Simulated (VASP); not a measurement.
YCu:

```
Y Cu
1.0
     3.45812    0.00000    0.00000
     0.00000    3.45812    0.00000
     0.00000    0.00000    3.45812
Y Cu
1 1
Direct
  0.00000 0.00000 0.00000
  0.50000 0.50000 0.50000
```

The cell comes from a database or a generator and needn't be the stable form of this composition.

* Program: VASP 6.6.1
* Task: relaxation of cell and atoms
* Functional: PBEsol
* Dispersion: D4
* Potentials or basis: VASP PAW PBE potentials, release 64 (Y_sv, Cu)
* Cutoff: 600 eV
* k mesh: 8 × 8 × 8
* Occupations: fermi-dirac, width 0.05 eV
* Spin: no spin polarisation

At the start: pressure -3.8 GPa; volume 20.68 Å³/atom.

Problem. Where does the relaxation end?

Solution. Over 3 steps the energy falls by 12.1 meV/atom and the volume is 19.67 Å³/atom (-4.8 %); space group Pm-3m (No. 221, to 0.05 Å).

The path:
```tsv
step	energy change (eV)	largest force (eV/Å)	pressure (GPa)	volume (Å³)
1	0.0000	0.0000	-3.83	41.35
2	-0.0194	0.0000	1.79	38.47
3	-0.0242	0.0000	-0.05	39.35
```

Final structure:
```
CELL_PARAMETERS angstrom
3.40131 0.00000 0.00000
0.00000 3.40131 0.00000
0.00000 0.00000 3.40131
ATOMIC_POSITIONS crystal
Y 0.00000 0.00000 0.00000
Cu 0.50000 0.50000 0.50000
```

Caveat: the PAW data sets were made with another functional, which shifts forces and pressure a little; pairwise dispersion overbinds metals, which lowers pressure and volume.

Timing: the PBEsol+D4 cell relaxation behind this (2 atoms in its input) took 81 s of wall time on one MPI rank of Intel Xeon Platinum 8488C (Sapphire Rapids). The command was `mpirun -np 1 vasp_std > vasp.out`. The host was shared with other jobs.
